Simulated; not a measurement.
## ThSi₂Pt₂: single run

Launch command:

```bash
dft run input.yaml --threads 1 --pin off --max-ram 2560MiB --backend cpu --events-out ev --progress --plain --runs-dir out
```

The input file (plane waves):

```yaml
crystal:
  lattice:
    - [0.0, 4.260533, 0.0]
    - [4.260533, 0.0, 0.0]
    - [2.130266, 2.130266, -4.898446]
  atoms:
    - { symbol: Si, position: [0.375, 0.375, 0.25] }
    - { symbol: Si, position: [0.625, 0.625, 0.75] }
    - { symbol: Pt, position: [0.75, 0.25, 0.5] }
    - { symbol: Pt, position: [0.25, 0.75, 0.5] }
    - { symbol: Th, position: [0.0, 0.0, 0.0] }
  symmetry: { tolerance: 0.0003 }
kpoints:
  mp_grid: { grid: [5, 5, 5], shift: [0, 0, 0] }
magnetization:
  spin_polarized: false
scf:
  occupations: { method: fixed }
  max_iter: 60
hamiltonian:
  pseudopotentials: { kind: paw }
  xc: r2scan
basis:
  ecutwfc: 500
output:
  forces: true
  stress: true
  eigenvalues: true
```

Origin of the cell: a database entry, scaled a little.

Output (shortened):

```
SCF iter   1: F=—  HF=-39601.185645 eV  Δρ=1.27e-2  dr2=2.41e-1  dr2_τ=6.96e-2  defer=66
SCF iter   2: F=—  HF=-39601.241401 eV  Δρ=5.19e-3  dr2=1.85e-2  dr2_τ=9.03e-3  defer=68
SCF iter   3: F=—  HF=-39601.245729 eV  Δρ=2.98e-3  dr2=6.82e-3  dr2_τ=1.11e-4  defer=70
SCF iter   4: F=—  HF=-39601.247546 eV  Δρ=4.93e-4  dr2=1.59e-4  dr2_τ=9.70e-6  defer=71
SCF iter   5: F=—  HF=-39601.247678 eV  Δρ=1.20e-4  dr2=1.89e-5  dr2_τ=7.80e-7  defer=71
SCF iter   6: F=—  HF=-39601.247683 eV  Δρ=2.67e-5  dr2=7.78e-7  dr2_τ=8.97e-8  defer=35
SCF iter   7: F=-39601.247683 eV  HF=-39601.247683 eV  Δρ=8.18e-6  dr2=7.02e-8  dr2_τ=3.95e-9
WARN: a fill by count may have filled part of one level: at k-index 5 the highest filled band, 18.308529 eV, and the lowest empty band, 18.308709 eV, stand 1.806e-4 eV apart, within the solve's uncertainty, 3.162e-4 eV. […]
SCF 1 converged in 7 iterations: F = -39601.247683 eV  dr2 = 7.02e-8
SCF converged after 7 iterations
Free energy (F): -39601.247683 eV
Harris-Foulkes:  -39601.247683 eV  (|F-HF|=9.92e-9)
Internal energy: -39601.247683 eV  (E = F + TS)
E sigma→0 (E₀):  -39601.247683 eV
[… 19 lines left out …]
  atom   1  Si     0.000000     0.000000     1.025519
  atom   2  Si    -0.000000    -0.000000    -1.025519
  atom   3  Pt     0.000000    -0.000000     0.000000
  atom   4  Pt    -0.000000     0.000000    -0.000000
  atom   5  Th     0.000000    -0.000000     0.000000
  max |Σ_I F_I| component: 6.94e-18 eV/Å
--- Stress (GPa, compression-positive) ---
        0.928853       0.000000       0.000000
        0.000000       0.928853       0.000000
        0.000000       0.000000       6.995312
  P = ⅓ Tr σ = 2.9510 GPa (29.510 kbar)
```

Question: What is wrong with this input?

Answer: It holds fixed occupations whatever the gap: `scf.occupations` typed as { method: fixed }. Self-consistency was reached. Its numbers aren't properties of the system.

Time: 9.6 s of wall time on 1 CPU thread(s) of a shared host, from the program's own first density.
